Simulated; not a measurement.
**CdTe with phosphorus replacing Te — gradients around a point defect**

Defect: phosphorus replacing Te, cell charge -1, 54 atoms; a supercell of CdTe (zinc blende type, F-43m) built from an entry of the Crystallography Open Database (COD), with the ions relaxed around the defect (PBE).

```cif
data_Cd27Te26P
_symmetry_space_group_name_H-M 'F-43m'
_symmetry_Int_Tables_number 216
_cell_length_a 18.8400
_cell_length_b 18.8400
_cell_length_c 18.8400
_cell_angle_alpha 90.000
_cell_angle_beta 90.000
_cell_angle_gamma 90.000
loop_
_atom_site_label
_atom_site_type_symbol
_atom_site_symmetry_multiplicity
_atom_site_Wyckoff_symbol
_atom_site_fract_x
_atom_site_fract_y
_atom_site_fract_z
Cd1 Cd 16 e 0.4259 0.0741 0.4259
Cd3 Cd 24 g 0.7500 0.0827 0.7500
Cd5 Cd 48 h 0.7478 0.9161 0.5839
Cd14 Cd 4 d 0.7500 0.7500 0.7500
Cd18 Cd 16 e 0.0827 0.5827 0.9173
P P 4 a 0.5000 0.0000 0.5000
Te29 Te 48 h 0.6648 0.0028 0.6648
Te32 Te 16 e 0.8336 0.8336 0.6664
Te36 Te 16 e 0.1665 0.6665 0.8335
Te42 Te 24 f 0.0000 0.6679 0.0000
```

One atom of each set is listed; the run and its k-mesh use a cell of 54 atoms with edges of 13.32, 13.32, 13.32 Å.

All values are calculated (DFT, PBE, plane waves and PAW (field gradients read without the response of the frozen cores, which leaves them typically 4 to 6 % off), scalar-relativistic, 420 eV cutoff, Γ-centred 2×2×2 k-points, Fermi–Dirac smearing 0.01 eV, cell charge -1), not measured.

V_zz is the principal component of the electric field gradient with the largest magnitude, and η = (V_xx − V_yy)/V_zz.

Q: What gradients do the nuclei at and around the defect feel?

A: The run is not spin-polarised.

```tsv
site	atoms alike	distance (Å)	V_zz (10²¹ V/m²)	η
P	1	0.00	0.00	–
Cd1	4	2.42	-11.54	0.00
Te29	12	4.39	-3.23	0.59
Cd5	12	5.18	1.23	0.52
Te42	6	6.26	-1.05	0.43
Cd3	6	6.84	-0.72	0.72
Te36	4	7.69	-0.047	0.00
Te32	4	7.69	-0.70	0.00
Cd14	1	8.16	0.00	–
Cd18	4	8.16	0.60	0.00
```

In the pure host every site is cubic and has no gradient, so all of these come from the defect and its images; values under about 0.05 can also be noise of the relaxation.

The impurity has 4 Cd at 2.42 Å.

The defect repeats with the cell of 54 atoms, so it feels its images. Cd3, Te36, Te32, Cd14 and Cd18 lie about as near to a second image as to the first, so V_zz and η there (zeros too) aren't those beside a lone defect. The relaxation keeps the site symmetry -43m of the start, so the impurity can't leave its site; a start off the site could end lower. A uniform background compensates the cell's charge. Without spin–orbit coupling the gradients at and beside Te can be off by some per cent, at some sites by more. The cell keeps the host's lattice, and with the defect in it the PBE pressure is 7 GPa (in a charged cell this depends on the convention for the mean potential).

Run time: the run behind this (54 atoms in its input) needed 2.6 min of wall time on 4 threads of Intel Xeon 6975P-C (Granite Rapids), with a peak memory of 5.9 GiB. Launch command: `dft run input.yaml --threads 4 --pin off --max-ram 8192MiB --backend cpu --events-out ev --progress --plain --runs-dir out`. The machine was shared, so the time is rough. The program was a development build.
